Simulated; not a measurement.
# NaCoO2 (R-3m): further runs

The runs below take NaCoO2 through elastic constants, with PBEsol, PBEsol+D4+U.

Everything below comes from runs of the program. Logs are shortened: lines on timing, memory, paths and dates and some standing lists are left out, and cuts for length are marked.

## 1. The structure

It takes space group R-3m (No. 166, trigonal). The conventional cell has a = 2.881 Å, b = 2.881 Å, c = 15.440 Å, α = 90.00°, β = 90.00°, γ = 120.00°. Co (site symmetry -3m) has 6 O at 1.93 Å as nearest neighbours. Around Na (site symmetry -3m) lie 6 O at 2.30 Å. Around O (site symmetry 3m) lie 3 Co at 1.93 Å.

The cell is a database's computed one.

## 2. Elastic constants, PBEsol, collinear spin, ferromagnetic start

Input file input.yaml:

```yaml
crystal:
  lattice:
    - [1.4406845822, 0.8317796313, 5.146655142]
    - [-1.4406845822, 0.8317796313, 5.146655142]
    - [0.0, -1.6635592627, 5.146655142]
  atoms:
    - { symbol: Co, position: [0.5, 0.5, 0.5], spin: 2.0 }
    - { symbol: Na, position: [0.0, 0.0, 0.0] }
    - { symbol: O, position: [0.76940706, 0.76940706, 0.76940706] }
    - { symbol: O, position: [0.23059294, 0.23059294, 0.23059294] }
hamiltonian:
  xc: pbesol
  pseudopotentials: { kind: paw }
magnetization:
  spin_polarized: true
kpoints:
  mp_grid: { grid: [8, 8, 8] }
scf:
  occupations: { method: gaussian, width: 0.01 }
output:
  forces: true
  stress: true
elastic:
  mode: relaxed_ion
  stencil: two_point
```

Potentials or basis: built-in PAW.

Started as:

```bash
> dft run input.yaml --threads 2 --pin off --max-ram 5632MiB --backend cpu --events-out ev --progress --plain --runs-dir out
```

What it wrote:

```text
Warning: RAYON_NUM_THREADS=2 ignored (pool sized by the plan → 2); use --threads N
Engine: dft, aarch64-unknown-linux-gnu
Pseudopotentials: kind: paw
Pseudopotential: Co, paw, valence charge 17, recommended cutoff 420 eV (normal), Co.paw
Pseudopotential: Na, paw, valence charge 9, recommended cutoff 420 eV (normal), Na.paw
Pseudopotential: O, paw, valence charge 6, recommended cutoff 420 eV (normal), O.paw
Functional definition: PBEsol
  exchange = pbesol_x
  correlation = pbesol_c
Crystal: 4 atoms, lattice volume = 37.004 Å³
Basis set: ecut = 420 eV, 701 PW (Γ), exchange–correlation on 80×80×80 points (8 copies of the dense FFT grid, shifted against one another)
Bands: 24, of which v1, the nominal top of the filled ones, is band 19 counted from 1 (18 counted from 0)
Symmetry: 12 space group operations
Space group: R-3m (ITA 166), of the structure as read, at distance tolerance 3.3e-5 Å
Magnetic group: BNS 166.97 (UNI 1327), of the structure as read, at distance tolerance 3.3e-5 Å
k-points: 65 of 512
Non-local potential: Co, projectors of the file, l = 0: 3, l = 1: 2, l = 2: 3, l = 3: 1
Non-local potential: Na, projectors of the file, l = 0: 3, l = 1: 2, l = 2: 1
Non-local potential: O, projectors of the file, l = 0: 2, l = 1: 2, l = 2: 1
PAW form: soft (Blöchl's): semilocal exchange-correlation on the pseudo side does not see the compensation charge
PAW frozen core: Co, regenerated for the run's functional, and the local potential with it (the file was generated under x = pbe(κ = 0.804, μ = 0.2195149727645171), c = pbe(β = 0.06672455060314922))
PAW frozen core: Na, regenerated for the run's functional, and the local potential with it (the file was generated under x = pbe(κ = 0.804, μ = 0.2195149727645171), c = pbe(β = 0.06672455060314922))
PAW frozen core: O, regenerated for the run's functional, and the local potential with it (the file was generated under x = pbe(κ = 0.804, μ = 0.2195149727645171), c = pbe(β = 0.06672455060314922))
PAW one-centre angular grid: Co, 590 points (default); XC on 64 Gauss nodes
PAW one-centre angular grid: Na, 110 points (default); XC on 64 Gauss nodes
PAW one-centre angular grid: O, 110 points (default); XC on 64 Gauss nodes
Initial density: superposition of atomic densities (chi_scale 0.1, normalization cell, long waves kept (reshape's long-wave potential 0.11 eV rms))
Starting moments: Σ|m| = 2 μB on 1 of 4 sites
Initial wavefunctions: pseudopotential atomic-orbital guess
Functional: x = pbesol(κ = 0.804, μ = 0.12345679012345678), c = pbesol(β = 0.046)
SCF 1 converged in 12 iterations: F = -7690.888949 eV  dr2 = 7.13e-10
[... 362 lines left out ...]
  Σ components = -7690.898497   (vs F -7690.898497, Δ=0.00e0)
--- Forces (eV/Å), atoms counted from 1 ---
  atom   1  Co    -0.00000000    -0.00000000    -0.00000000
  atom   2  Na    -0.00000000    -0.00000000    -0.00000000
  atom   3  O      0.00000000    -0.00000000     0.00001702
  atom   4  O      0.00000000     0.00000000    -0.00001702
  max |Σ_I F_I| component: 2.31e-18 eV/Å
--- Stress (GPa, compression-positive) ---
        0.894905       0.000000       0.000000
        0.000000       0.894905       0.000000
        0.000000       0.000000      -0.660670
  P = ⅓ Tr σ = 0.3764 GPa (3.764 kbar)
--- Band table (eV; the first three rows and the last of 130) ---
  k-point 0 ↑: bands = ["-83.6755", "-47.1276", "-47.1276", "-46.9865", "-39.9450", "-12.1350", "-11.9171", "-11.9171", "-9.0157", "-6.9449", "4.1935", "5.5844", "5.5844", "8.5536", "8.8187", "8.8187", "9.9149", "9.9149", "10.9628", "13.1720", "13.1720", "14.7908", "19.0019"]
  k-point 1 ↑: bands = ["-83.6748", "-47.1367", "-47.1298", "-46.9851", "-39.9392", "-12.1124", "-11.9787", "-11.9277", "-8.8177", "-6.9652", "4.4438", "5.3577", "5.6796", "7.7829", "8.3466", "8.7131", "10.1505", "10.3025", "11.0118", "12.7481", "13.0731", "15.4543", "19.6148"]
  k-point 2 ↑: bands = ["-83.6728", "-47.1586", "-47.1350", "-46.9817", "-39.9252", "-12.1195", "-12.0551", "-11.9533", "-8.3177", "-7.0140", "4.8515", "5.1781", "5.9045", "6.2149", "7.7199", "8.6337", "10.2396", "10.6317", "11.0297", "12.2296", "12.9593", "16.8772", "20.3927"]
  k-point 64 ↓: bands = ["-83.6756", "-47.1276", "-47.1276", "-46.9865", "-39.9450", "-12.1865", "-11.9171", "-11.9171", "-8.7253", "-7.2468", "4.9653", "5.6058", "5.6058", "7.2374", "8.7593", "8.7593", "9.9185", "9.9185", "11.0812", "13.2161", "13.2161", "16.4909", "18.0619"]
--- Elastic constants: 3 strain directions × 2 members + reference (group order 12) ---
  dense FFT box of the reference and of every strained cell: 40×40×40
  strains applied: 11, 33, 23; error gains: componentwise 1.00 (the most a stress slope's error grows in a printed constant), spectral 1.41 (1 for all six strains in a standard setting)
  reference relaxed by the batch: 4 steps; max|allowed force component| 4.29e-1 eV/Å at the deck's positions, 1.71e-5 at the last accepted step, 1.70e-5 by the solve of record
  largest displacement 2.2e-2 Å; the constants are those of the deck's cell at these positions:
  atoms:
    - { symbol: Co, position: [0.5, 0.5, 0.49999999999999994] }
    - { symbol: Na, position: [2.8088202080946076e-20, 2.8088202080946094e-20, 2.808820207820505e-20] }
    - { symbol: O, position: [0.7708425454168955, 0.7708425454168955, 0.7708425454168956] }
    - { symbol: O, position: [0.22915745458310458, 0.22915745458310458, 0.22915745458310452] }
  C = ∂σ_k/∂η_j (tension-positive GPa; Voigt order 11 22 33 23 13 12):
       336.548     95.693     77.223     23.680      0.000      0.000
        95.693    336.548     77.223    -23.680      0.000      0.000
        75.594     75.594    227.903     -0.000      0.000      0.000
        23.733    -23.733     -0.000     74.336      0.000      0.000
        -0.000      0.000      0.000      0.000     74.336     23.733
         0.000     -0.000     -0.000     -0.000     23.680    120.427
  reference stress σ⁰ (GPa):     -0.895     -0.895      0.661     -0.000     -0.000     -0.000
  C* (energy form; C + prestress term) asymmetry max|C*_kj − C*_jk| = 7.391e-2 GPa — a small one proves nothing (zero by symmetry where the batch's group is 432, −43m or m−3m); a large one is finite-difference/SCF noise where every solve meets its electron count
  moduli (Voigt/Reuss/Hill, GPa): K = 155.34/149.09/152.21   G = 97.32/87.47/92.40   E = 230.54   ν = 0.248
  mechanically stable: yes (min eigenvalue of sym C = 64.32 GPa)
  strain η (Voigt 11):  stress-route row diagonal C_11 = 336.55 GPa, energy-path curvature d²(F+E_count+ΔE)/dδ²/Ω₀ = 338.56 GPa
         δ    σ_11 (GPa)             F (eV)   n_scf  n_hpsi   n_pw
    -2.000e-3      -1.5712       -7690.8979547       2   28944    733   relax 3 steps, max|allowed force component| 3.85e-5 eV/Å
     2.000e-3      -0.2250       -7690.8987219       2   28848    737   relax 3 steps, max|allowed force component| 3.74e-7 eV/Å
  strain η (Voigt 33):  stress-route row diagonal C_33 = 227.90 GPa, energy-path curvature d²(F+E_count+ΔE)/dδ²/Ω₀ = 227.95 GPa
         δ    σ_33 (GPa)             F (eV)   n_scf  n_hpsi   n_pw
    -2.000e-3       0.2021       -7690.8987015       2   12519    735   relax 3 steps, max|allowed force component| 1.88e-8 eV/Å
     2.000e-3       1.1137       -7690.8980694       2   12511    736   relax 3 steps, max|allowed force component| 2.39e-7 eV/Å
  strain η (Voigt 23):  stress-route row diagonal C_44 = 74.34 GPa, energy-path curvature d²(F+E_count+ΔE)/dδ²/Ω₀ = 74.12 GPa
         δ    σ_23 (GPa)             F (eV)   n_scf  n_hpsi   n_pw
    -2.000e-3      -0.1481       -7690.8984451       2   28839    735   relax 3 steps, max|allowed force component| 4.17e-6 eV/Å
     2.000e-3       0.1493       -7690.8984485       2   28845    735   relax 3 steps, max|allowed force component| 2.63e-7 eV/Å
```

elastic_members.tsv:

```text
# convention: tension-positive GPa; Voigt order 11 22 33 23 13 12; engineering shear strains; stresses and constants hold the Pulay correction, whose part of sigma0, of c and of each member's stress the lines and columns named pulay_correction_..._gpa give (of c_energy it is that of c and, on the columns of strains 1 to 3, that of sigma0; of a layer's constants it is that of c in the plane, times a tenth of its plane spacing in ang); where a line pulay_correction_withheld stands none holds it
[... 14 lines left out ...]
3	2.0000000000e-3	-8.4784999795e-1	-9.4301194580e-1	6.5899507656e-1	1.4927121412e-1	0.0000000000e0	0.0000000000e0	-7.6908984485e3	-7.6908984485e3	2	28845	735	3	2.6294585716e-7	0.0000000000e0	-7.6476972035e-1	-7.6408691055e-1	-8.1351240438e-1	-4.5299094523e-4	-0.0000000000e0	-0.0000000000e0	2.9491221598e-4	0.0000000000e0
```

Wall time 90 s (2 threads of Arm Neoverse V1, shared host); peak memory 0.56 GiB.

Results:

* Free energy: -7690.8985 eV
* Pressure: 0.4 GPa
* Band gap on the k mesh: 0.88 eV, indirect (least direct gap 0.93 eV)
* Net moment: 0.00 μB per cell
* Absolute moment: 0.00 μB per cell
* Voigt bulk modulus: 155 GPa

Stress tensor (GPa, compression positive):
```
 0.89  0.00  0.00
 0.00  0.89  0.00
 0.00  0.00 -0.66
```

Elastic tensor in Voigt notation (GPa, in the Cartesian axes of the cell as first typed):
```
337  96  77  24   0   0
 96 337  77 -24   0   0
 76  76 228   0   0   0
 24 -24   0  74   0   0
  0   0   0   0  74  24
  0   0   0   0  24 120
```

Caveat: the starting moments collapsed, and a magnetic state may lie lower; the pressure holds a Pulay correction of +0.8 GPa for the finite cutoff; the PAW data sets come from PBE, with cores solved anew for the run's functional, which leaves a small shift of forces and pressure. A k mesh can miss the band edges.

## 3. Elastic constants, PBEsol+D4+U, collinear spin, random start

Edit input.yaml of step 2 so:

```diff
@@ -6,3 +6,3 @@
   atoms:
-    - { symbol: Co, position: [0.5, 0.5, 0.5], spin: 2.0 }
+    - { symbol: Co, position: [0.5, 0.5, 0.5], spin: -2.15 }
     - { symbol: Na, position: [0.0, 0.0, 0.0] }
@@ -13,2 +13,4 @@
   pseudopotentials: { kind: paw }
+  dispersion: d4
+  hubbard: { sites: [{ species: Co, l: d, u_eff: 5.7 }] }
 magnetization:
```

Potentials or basis: built-in PAW.

Started as:

```bash
> dft run input.yaml --threads 2 --pin off --max-ram 5632MiB --backend cpu --events-out ev --progress --plain --runs-dir out
```

It took 4.5 min on 2 threads of Arm Neoverse V1, shared host; peak memory 1.1 GiB.

The run converged. Its results:

```
Free energy            : -7688.4520 eV
Pressure               : -1.1 GPa
Band gap on the k mesh : 2.92 eV, indirect (least direct gap 3.09 eV)
Net moment             : 0.00 μB per cell
Absolute moment        : 0.00 μB per cell
Voigt bulk modulus     : 155 GPa
```

Stress tensor (GPa, compression positive):
```
-1.51  0.00  0.00
 0.00 -1.51  0.00
 0.00  0.00 -0.19
```

Levels at points of the mesh, in eV from the valence-band top:
Spin up:
| k point | band 17 | band 18 | band 19 | band 20 | band 21 | band 22 |
| --- | --- | --- | --- | --- | --- | --- |
| (0.00, 0.00, 0.00) | -0.65 | -0.40 | -0.40 | 3.95 | 3.95 | 5.60 |
| (0.00, 0.00, -0.50) | -1.64 | -1.42 | -0.91 | 3.45 | 3.89 | 10.46 |
| (0.00, -0.50, -0.50) | -1.47 | -1.39 | -1.04 | 3.60 | 3.90 | 8.99 |
| (-0.50, -0.50, -0.50) | -0.46 | -0.46 | -0.35 | 3.99 | 3.99 | 7.41 |
Spin down:
```tsv
k point	band 17	band 18	band 19	band 20	band 21	band 22
(0.00, 0.00, 0.00)	-0.65	-0.40	-0.40	3.95	3.95	5.60
(0.00, 0.00, -0.50)	-1.64	-1.42	-0.91	3.45	3.89	10.46
(0.00, -0.50, -0.50)	-1.47	-1.39	-1.04	3.60	3.90	8.99
(-0.50, -0.50, -0.50)	-0.46	-0.46	-0.35	3.99	3.99	7.41
```

Elastic tensor in Voigt notation (GPa, in the Cartesian axes of the cell as first typed):
```
351  82  72  27   0   0
 82 351  72 -27   0   0
 73  73 235   0   0   0
 27 -27   0  82   0   0
  0   0   0   0  82  27
  0   0   0   0  27 134
```

Eigenvalues of the final occupation matrices:
| site | spin | trace | eigenvalues |
| --- | --- | --- | --- |
| site 1 | 1 | 3.67 | 0.34 0.34 0.99 0.99 0.99 |
| site 1 | 2 | 3.67 | 0.34 0.34 0.99 0.99 0.99 |

Caveat: the magnetic or orbital state may not be the lowest; the starting moments collapsed, and a magnetic state may lie lower; the pressure holds a Pulay correction of +0.8 GPa for the finite cutoff; the PAW data sets come from PBE, with cores solved anew for the run's functional, which leaves a small shift of forces and pressure. The state reached can hang on the start; a lower one may exist.
